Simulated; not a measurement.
# Zn2SeS: a sublattice moved along a line

Method: DFT PBEsol, scalar-relativistic, plane waves, PAW. Settings: plane waves to 420 eV, k-mesh 8×8×6 (Γ-centred), Gaussian smearing 0.05 eV. No spin polarisation. Energies are free energies at this smearing, counted from the undisturbed cell; pressure is positive in compression.

Zero of the scan (as given, not relaxed at this level; it stands at -1.2 GPa, and it needn't be the usual structure):

```
Zn Se S
1.0
     3.90929    0.00000    0.00000
     0.00000    3.90929    0.00000
     0.00000    0.00000    5.52212
Zn Se S
2 1 1
Cartesian
  1.9546 0.0000 4.2137
  0.0000 1.9546 1.3084
  0.0000 0.0000 2.7611
  1.9546 1.9546 0.0000
```

Every Se atom is moved by x along the Cartesian unit vector (-0.803, 0.000, 0.596); the cell and all other atoms stay fixed.

| x (Å) | ΔE (meV/cell) |
| --- | --- |
| -0.2000 | 124.9 |
| -0.1000 | 34.7 |
| 0.0000 | 0.0 |
| 0.0500 | 10.2 |
| 0.1500 | 103.2 |

**Question.** Predict the force along x on the moved atoms (eV/Å) at each point.

**Answer.**
```csv
x (Å),force along x on the moved atoms (eV/Å)
-0.2000,1.12
-0.1000,0.66
0.0000,0.00
0.0500,-0.42
0.1500,-1.50
```

Timing: 5 of the runs behind this (PBEsol single point; inputs of 4 atoms) needed 17 to 39 s of wall time each (median 38 s), on one thread (processor not recorded). Launch command: `dft run input.yaml --threads 1 --pin off --max-ram 1228MiB --backend cpu --events-out ev --progress --plain --runs-dir out`. The program was a development build.
